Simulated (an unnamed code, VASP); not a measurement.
# TaGe2 in two plane-wave programs, part 2 of 2

One calculation is typed for both programs; each brings its own data sets. How far apart do they land? The cell is taken from a series of runs on this material, whose earlier steps may have relaxed, scaled, displaced or heated it; both programs get it as it stands.

VASP 6.6.1 and the unnamed code.

So far: The starting structure; the unnamed code: relaxation of cell and atoms, r2SCAN with rVV10.

### 3. VASP: relaxation of cell and atoms, r2SCAN with rVV10

Level of this step: r2SCAN with rVV10; plane waves and PAW (Ta_pv, Ge_d) (VASP).

The same cell, functional, mesh and smearing now go to VASP, with its own data sets.

Lines of VASP's logs that name or quote its potential files are left out.

The input, INCAR:

```
SYSTEM = TaGe2
PREC = Accurate
ENCUT = 550
EDIFF = 1E-07
NELM = 120
ISMEAR = 0
SIGMA = 0.1
LREAL = .FALSE.
ALGO = Normal
METAGGA = R2SCAN
LUSE_VDW = .TRUE.
IVDW_NL = 2
BPARAM = 11.95
CPARAM = 0.0093
LASPH = .TRUE.
NBANDS = 72
LORBIT = 11
LWAVE = .FALSE.
LCHARG = .FALSE.
ISIF = 3
IBRION = 2
NSW = 80
EDIFFG = -0.005
GGA_COMPAT = .FALSE.
NELMIN = 4
LMIXTAU = .TRUE.
KPAR = 2
```

The input, POSCAR:

```
TaGe2
1.0
    4.9380000000      0.0000000000      0.0000000000
   -2.4690000000      4.2764330000      0.0000000000
    0.0000000000      0.0000000000      6.7300000000
Ta Ge
3 6
Direct
    0.4999999416      0.0000000585      0.5000000000
    0.4999999416      0.5000000585      0.8333333333
    0.9999999416      0.5000000585      0.1666666667
    0.1639999402      0.3280000557      0.5000000000
    0.8359999430      0.1640000571      0.8333333333
    0.6719999444      0.8360000599      0.1666666667
    0.8359999430      0.6720000613      0.5000000000
    0.1639999402      0.8360000599      0.8333333333
    0.3279999388      0.1640000571      0.1666666667
```

The input, KPOINTS:

```
Automatic mesh
0
Gamma
9 9 6
0 0 0
```

PAW data sets: Ta_pv and Ge_d (PBE family, release 64).

Run with:

```bash
$ mpirun -np 2 vasp_std
```

Numbers of over 12 decimals in the logs are rounded to 6 here.

What it wrote:

```text
[banner, memory and clock lines left out]
running    2 mpi-ranks, on    1 nodes
 distrk:  each k-point on    1 cores,    2 groups
 distr:  one band on    1 cores,    1 groups

 POSCAR found type information on POSCAR TaGe
 POSCAR found :  2 types and       9 ions
|                                                                             |
|               ----> ADVICE to this user running VASP <----                  |
|                                                                             |
|     You have switched on vdW-DFT.                                           |
|     This routine was written and supplied by Jiri Klimes. We recommend      |
|     that you carefully read and cite the following publications:            |
|       J. Klimes, D.R. Bowler, A. Michelides                                 |
|          J. Phys.: Cond Matt. 22 022201 (2010)                              |
|       J. Klimes, D.R. Bowler, A. Michelides                                 |
|          Phys. Rev. B. 83, 195131 (2011)                                    |
|     and references therein.                                                 |
|                                                                             |

|                                                                             |
|               ----> ADVICE to this user running VASP <----                  |
|                                                                             |
|     You enforced a specific xc type in the INCAR file but a different       |
|     [... a line on the potential file left out ...]
|     I HOPE YOU KNOW WHAT YOU ARE DOING!                                     |
|                                                                             |

 LDA part: xc-table for (None), standard interpolation
 POSCAR, INCAR and KPOINTS ok, starting setup
 FFT: planning ... GRIDC
 FFT: planning ... GRID_SOFT
 FFT: planning ... GRID
 WAVECAR not read
 entering main loop
       N       E                     dE             d eps       ncg     rms          rms(c)
Total rVV10 correction in eV:      2.6691678   123.0220510
Total rVV10 correction in eV:      2.6691678   123.0220510
DAV:   1     0.153747749934E+04    0.15375E+04   -0.53453E+04  9160   0.470E+03
DAV:   2     0.979598700341E+02   -0.14395E+04   -0.13828E+04  6912   0.129E+03
DAV:   3    -0.213190894215E+03   -0.31115E+03   -0.30104E+03  7040   0.305E+02
DAV:   4    -0.245132365834E+03   -0.31941E+02   -0.31070E+02  8280   0.968E+01
DAV:   5    -0.246324303617E+03   -0.11919E+01   -0.11816E+01  8256   0.212E+01    0.279E+01
Total rVV10 correction in eV:      2.6135798   123.0220484
Total rVV10 correction in eV:      2.6135798   123.0220484
DAV:   6    -0.233332170634E+03    0.12992E+02   -0.85725E+00  8104   0.157E+01    0.107E+01
Total rVV10 correction in eV:      2.5894892   123.0220483
Total rVV10 correction in eV:      2.5894892   123.0220483
DAV:   7    -0.224093653211E+03    0.92385E+01   -0.26328E+00  8712   0.637E+00    0.279E+00
Total rVV10 correction in eV:      2.5863205   123.0220483
Total rVV10 correction in eV:      2.5863205   123.0220483
DAV:   8    -0.228098739045E+03   -0.40051E+01   -0.21610E+00  7616   0.608E+00    0.212E+00
Total rVV10 correction in eV:      2.5817826   123.0220483
Total rVV10 correction in eV:      2.5817826   123.0220483
DAV:   9    -0.228128598943E+03   -0.29860E-01   -0.19579E-01  7928   0.201E+00    0.567E-01
Total rVV10 correction in eV:      2.5800894   123.0220483
Total rVV10 correction in eV:      2.5800894   123.0220483
DAV:  10    -0.228109983184E+03    0.18616E-01   -0.46662E-02  7632   0.102E+00    0.288E-01
Total rVV10 correction in eV:      2.5789992   123.0220483
Total rVV10 correction in eV:      2.5789992   123.0220483
DAV:  11    -0.228119916524E+03   -0.99333E-02   -0.67621E-02  7536   0.103E+00    0.151E-01
Total rVV10 correction in eV:      2.5789587   123.0220483
Total rVV10 correction in eV:      2.5789587   123.0220483
DAV:  12    -0.228134568480E+03   -0.14652E-01   -0.12221E-02  7528   0.431E-01    0.565E-02
Total rVV10 correction in eV:      2.5788701   123.0220483
Total rVV10 correction in eV:      2.5788701   123.0220483
DAV:  13    -0.228135916927E+03   -0.13484E-02   -0.88590E-04  8424   0.144E-01    0.281E-02
Total rVV10 correction in eV:      2.5787704   123.0220483
Total rVV10 correction in eV:      2.5787704   123.0220483
DAV:  14    -0.228136837539E+03   -0.92061E-03   -0.18431E-03  7632   0.182E-01    0.217E-02
Total rVV10 correction in eV:      2.5788464   123.0220483
Total rVV10 correction in eV:      2.5788464   123.0220483
DAV:  15    -0.228136997095E+03   -0.15956E-03   -0.13951E-04  7840   0.535E-02    0.902E-03
[...]
DAV:   4    -0.228143138262E+03    0.38272E-07   -0.31760E-06  7872   0.119E-02    0.249E-03
Total rVV10 correction in eV:      2.5893723   123.0220492
Total rVV10 correction in eV:      2.5893723   123.0220492
DAV:   5    -0.228143138824E+03   -0.56207E-06   -0.17181E-06  6528   0.567E-03    0.158E-03
Total rVV10 correction in eV:      2.5893695   123.0220492
Total rVV10 correction in eV:      2.5893695   123.0220492
DAV:   6    -0.228143139622E+03   -0.79790E-06   -0.66348E-07  6392   0.395E-03    0.582E-04
Total rVV10 correction in eV:      2.5893688   123.0220492
Total rVV10 correction in eV:      2.5893688   123.0220492
DAV:   7    -0.228143140022E+03   -0.40071E-06   -0.26434E-08  3840   0.930E-04    0.165E-04
Total rVV10 correction in eV:      2.5893686   123.0220492
Total rVV10 correction in eV:      2.5893686   123.0220492
DAV:   8    -0.228143140060E+03   -0.38133E-07   -0.47495E-09  3752   0.453E-04
Total rVV10 correction in eV:      2.5893688   123.0220492
Total rVV10 correction in eV:      2.5893688   123.0220492
Total rVV10 correction in eV:      2.5893686   123.0220492
Total rVV10 correction in eV:      2.5893686   123.0220492
   4 F= -.22814314E+03 E0= -.22813280E+03  d E =-.600734E-02
[...]
5 F= -.22814401E+03 E0= -.22813375E+03  d E =-.866804E-03
[...]
6 F= -.22814401E+03 E0= -.22813375E+03  d E =-.870304E-03
[...]
7 F= -.22814412E+03 E0= -.22813383E+03  d E =-.113689E-03
 trial-energy change:   -0.000114  1 .order   -0.000110   -0.000161   -0.000059
 step:   1.2749(harm=  1.3983)  dis= 0.00158  next Energy=  -228.144138 (dE=-0.127E-03)
 bond charge predicted
       N       E                     dE             d eps       ncg     rms          rms(c)
Total rVV10 correction in eV:      2.5891188   123.0220506
Total rVV10 correction in eV:      2.5891188   123.0220506
DAV:   1    -0.228144134728E+03   -0.10636E-04   -0.67012E-03  8272   0.366E-01    0.188E-02
Total rVV10 correction in eV:      2.5891046   123.0220506
Total rVV10 correction in eV:      2.5891046   123.0220506
DAV:   2    -0.228144143428E+03   -0.87001E-05   -0.11335E-04  9056   0.851E-02    0.112E-02
Total rVV10 correction in eV:      2.5890829   123.0220506
Total rVV10 correction in eV:      2.5890829   123.0220506
DAV:   3    -0.228144139606E+03    0.38218E-05   -0.76900E-06 10768   0.232E-02    0.248E-03
Total rVV10 correction in eV:      2.5890817   123.0220506
Total rVV10 correction in eV:      2.5890817   123.0220506
DAV:   4    -0.228144141416E+03   -0.18103E-05   -0.59735E-06  7512   0.137E-02    0.128E-03
Total rVV10 correction in eV:      2.5890838   123.0220506
Total rVV10 correction in eV:      2.5890838   123.0220506
DAV:   5    -0.228144141750E+03   -0.33418E-06   -0.10918E-06  5944   0.531E-03    0.940E-04
Total rVV10 correction in eV:      2.5890868   123.0220506
Total rVV10 correction in eV:      2.5890868   123.0220506
DAV:   6    -0.228144141740E+03    0.10597E-07   -0.57248E-08  4576   0.200E-03
Total rVV10 correction in eV:      2.5890847   123.0220506
Total rVV10 correction in eV:      2.5890847   123.0220506
Total rVV10 correction in eV:      2.5890856   123.0220506
Total rVV10 correction in eV:      2.5890856   123.0220506
   8 F= -.22814414E+03 E0= -.22813384E+03  d E =-.131375E-03
 curvature:  -0.73 expect dE=-0.130E-04 dE for cont linesearch -0.485E-06
 trial: gam= 0.03525 g(F)=  0.337E-06 g(S)=  0.175E-04 ort = 0.116E-04 (trialstep = 0.959E+00)
 search vector abs. value=  0.190E-04
 reached required accuracy - stopping structural energy minimisation
```

Parts of OUTCAR (step 3):

```text
ion  position               nearest neighbor table
   1  0.500  0.000  0.500-   5 2.66   6 2.66   8 2.66   9 2.66   7 2.84   4 2.84   4 2.84   7 2.84
                             4 2.87   7 2.87   2 3.34   2 3.34   3 3.34   3 3.34
   2  0.500  0.500  0.833-   6 2.66   9 2.66   7 2.66   4 2.66   5 2.84   8 2.84   8 2.84   5 2.84
                             5 2.87   8 2.87   1 3.34   1 3.34   3 3.34   3 3.34
   3  1.000  0.500  0.167-   5 2.66   8 2.66   4 2.66   7 2.66   6 2.84   9 2.84   9 2.84   6 2.84
                             6 2.87   9 2.87   1 3.34   1 3.34   2 3.34   2 3.34
   4  0.164  0.328  0.500-   5 2.65   9 2.65   3 2.66   2 2.66   7 2.81   1 2.84   1 2.84   1 2.87
                             7 2.87   7 2.87
   5  0.836  0.164  0.833-   6 2.65   4 2.65   3 2.66   1 2.66   8 2.81   2 2.84   2 2.84   2 2.87
                             8 2.87   8 2.87
   6  0.672  0.836  0.167-   5 2.65   7 2.65   2 2.66   1 2.66   9 2.81   3 2.84   3 2.84   3 2.87
                             9 2.87   9 2.87
   7  0.836  0.672  0.500-   6 2.65   8 2.65   2 2.66   3 2.66   4 2.81   1 2.84   1 2.84   1 2.87
                             4 2.87   4 2.87
   8  0.164  0.836  0.833-   9 2.65   7 2.65   3 2.66   1 2.66   5 2.81   2 2.84   2 2.84   2 2.87
                             5 2.87   5 2.87
   9  0.328  0.164  0.167-   8 2.65   4 2.65   2 2.66   1 2.66   6 2.81   3 2.84   3 2.84   3 2.87
                             6 2.87   6 2.87

  LATTYP: Found a hexagonal cell.
 ALAT       =     4.9380000000
 C/A-ratio  =     1.3628999595

 Subroutine GETGRP returns: Found 12 space group operations
 (whereof  4 operations were pure point group operations)

The static configuration has the point symmetry D_2 .
 The point group associated with its full space group is D_6 .

 Found     48 irreducible k-points:

   k-points           NKPTS =     48   k-points in BZ     NKDIM =     48   number of bands    NBANDS=     72

   dimension x,y,z NGX =    40 NGY =   40 NGZ =   54
   dimension x,y,z NGXF=    80 NGYF=   80 NGZF=  108

   ENCUT  =  550.0 eV  40.42 Ry    6.36 a.u.   9.44  9.44 12.87*2*pi/ulx,y,z

   NELECT =     117.0000    total number of electrons

 k-points in reciprocal lattice and weights: Automatic mesh
   0.00000000  0.00000000  0.00000000       0.002
   0.11111111  0.00000000  0.00000000       0.012
   0.22222222 -0.00000000  0.00000000       0.012
   0.33333333  0.00000000  0.00000000       0.012
   0.44444444 -0.00000000  0.00000000       0.012
   0.11111111  0.11111111  0.00000000       0.012
   0.22222222  0.11111111  0.00000000       0.025
   0.33333333  0.11111111  0.00000000       0.025
   0.44444444  0.11111111  0.00000000       0.012
[...]
0.33333333  0.22222222  0.50000000       0.025
   0.33333333  0.33333333  0.50000000       0.004

 average (electrostatic) potential at core
       1 -40.5073       2 -40.5073       3 -40.5073       4 -76.1042       5 -76.1042
       6 -76.1042       7 -76.1042       8 -76.1042       9 -76.1042

 E-fermi :   8.2393

 k-point     1 :       0.0000    0.0000    0.0000
  band No.  band energies     occupation
    ...
     55       5.7578      2.00000
     56       5.7578      2.00000
     57       5.8647      2.00000
     58       5.8647      2.00000
     59       6.4474      2.00000
     60       9.2924      0.00000
     61      10.8954      0.00000
     62      11.1635      0.00000
     63      11.1635      0.00000
     64      11.4839      0.00000
    ...

 k-point     2 :       0.1111    0.0000    0.0000
  band No.  band energies     occupation
    ...
     55       5.6179      2.00000
     56       5.9057      2.00000
     57       6.0861      2.00000
     58       6.2950      2.00000
     59       6.4450      2.00000
     60       9.2501      0.00000
     61      10.4124      0.00000
     62      10.7172      0.00000
     63      10.8971      0.00000
     64      11.3631      0.00000
    ...

 k-point     3 :       0.2222   -0.0000    0.0000
  band No.  band energies     occupation
    ...
     55       6.0424      2.00000
     56       6.2237      2.00000
     57       6.2850      2.00000
     58       6.6443      2.00000
     59       6.7623      2.00000
     60       8.8882      0.00000
     61       9.7475      0.00000
     62      10.2689      0.00000
     63      10.8494      0.00000
     64      10.9679      0.00000
    ...

  Total       -0.0358637     -0.0358637     -0.0264860      0.0000000      0.0000000      0.0000000
  in kB       -0.4008206     -0.4008205     -0.2960127      0.0000000      0.0000000      0.0000000
  external PRESSURE =      -0.3658846 kB  Pullay stress =       0.0000000 kB

  energy-cutoff  :      550.00
  volume of cell :      143.36
      direct lattice vectors                 reciprocal lattice vectors
     4.959346345 -0.000000000 -0.000000000     0.201639476  0.116416618 -0.000000000
    -2.479673173  4.294919472 -0.000000000     0.000000000  0.232833236 -0.000000000
    -0.000000000  0.000000000  6.730334432     0.000000000  0.000000000  0.148581027

 POSITION                                       TOTAL-FORCE (eV/Angst)
 -----------------------------------------------------------------------------------
      2.47967      0.00000      3.36517        -0.000000      0.000000      0.000000
      1.23984      2.14746      5.60861        -0.000000      0.000000      0.000000
      3.71951      2.14746      1.12172        -0.000000      0.000000     -0.000000
     -0.00000      1.40385      3.36517        -0.000000     -0.001080      0.000000
      3.74357      0.70193      5.60861         0.000935     -0.000540      0.000000
      1.26390      3.59299      1.12172         0.000935      0.000540     -0.000000
      2.47967      2.89107      3.36517        -0.000000      0.001080     -0.000000
     -1.26390      3.59299      5.60861        -0.000935      0.000540     -0.000000
      1.21577      0.70193      1.12172        -0.000935     -0.000540      0.000000
 -----------------------------------------------------------------------------------
    total drift:                                0.000689     -0.000434     -0.000027

  FREE ENERGIE OF THE ION-ELECTRON SYSTEM (eV)
  ---------------------------------------------------
  free  energy   TOTEN  =      -228.1441417399 eV

  energy  without entropy=     -228.1235289841  energy(sigma->0) =     -228.13383536

 reached required accuracy - stopping structural energy minimisation

 total charge
# of ion       s       p       d       tot
------------------------------------------
    1        0.272   6.158   2.436   8.867
    2        0.272   6.158   2.436   8.867
    3        0.272   6.158   2.436   8.867
    4        1.115   1.271  10.081  12.467
    5        1.115   1.271  10.081  12.467
    6        1.115   1.271  10.081  12.467
    7        1.115   1.271  10.081  12.467
    8        1.115   1.271  10.081  12.467
    9        1.115   1.271  10.081  12.467
--------------------------------------------------
tot          7.506  26.102  67.794 101.402

[... 3 further parts left out ...]
```

CONTCAR:

```
TaGe2
   1.00000000000000
     4.9593463454807525   -0.0000000000000000   -0.0000000000000000
    -2.4796731727403762    4.2949194717046204   -0.0000000000000000
    -0.0000000000000000    0.0000000000000000    6.7303344320389256
  Ta              Ge
     3     6
Direct
     0.4999999416000023    0.0000000584999995    0.5000000000000000
     0.4999999416000023    0.5000000584999995    0.8333333332999970
     0.9999999416000023    0.5000000584999995    0.1666666667000030
     0.1634316252681668    0.3268634258363357    0.5000000000000000
     0.8365682579322877    0.1634317421681641    0.8333333332999970
     0.6731365742641231    0.8365683748318349    0.1666666667000030
     0.8365682579318305    0.6731366911636634    0.5000000000000000
     0.1634316252677097    0.8365683748318349    0.8333333332999970
     0.3268633089358742    0.1634317421681641    0.1666666667000030
```

### 4. Comparison

Known differences besides the potentials themselves: VASP keeps PBE cores, the unnamed code makes them for the functional; the data sets hold 123 valence electrons in the unnamed code (on its default PAW (the set named soft_2) files) and 117 in VASP; the cutoff is 500 eV in the unnamed code and 550 eV in VASP; the unnamed code adds a Pulay correction to the stress that steers its cell, VASP none. Total energies have different zeros and are not compared.

The two programs side by side:

| quantity | unnamed code | VASP | difference |
| --- | --- | --- | --- |
| volume (Å³) | 143.04 | 143.36 | -0.22 % |
| edge a after relaxation, in the typed setting (Å) | 4.955 | 4.959 | -0.08 % |
| edge c after relaxation, in the typed setting (Å) | 6.726 | 6.730 | -0.06 % |

### 5. Outcome

```
difference in volume (relaxation of cell and atoms, r2SCAN with rVV10) : -0.22 %
```

**Reading.** The difference in volume is -0.22 % (relaxation of cell and atoms, r2SCAN with rVV10), within the 1.2 % picked in this series as the mark of a large difference, as far as the stopping tolerances let one tell. The data sets hold unlike numbers of valence electrons (123 in the unnamed code and 117 in VASP), so part of the differences may come from the potentials. How closely two codes agree says nothing of how well the functional describes the real material.

[Lines on the potential files, build, host, timing and source positions are cut from VASP's logs without a mark.]

[Logs are printed without paths, hosts, clocks, repeated set-up lines and the standing remarks that a program may print on its own settings, such as how far it seeks lower states.]

[Hosts, paths, dates, database ids (printed as entryN), source tags and the programs' standing remarks are cut or masked in the printed files.]

[VASP runs that did not converge can be left out without a line of their own.]
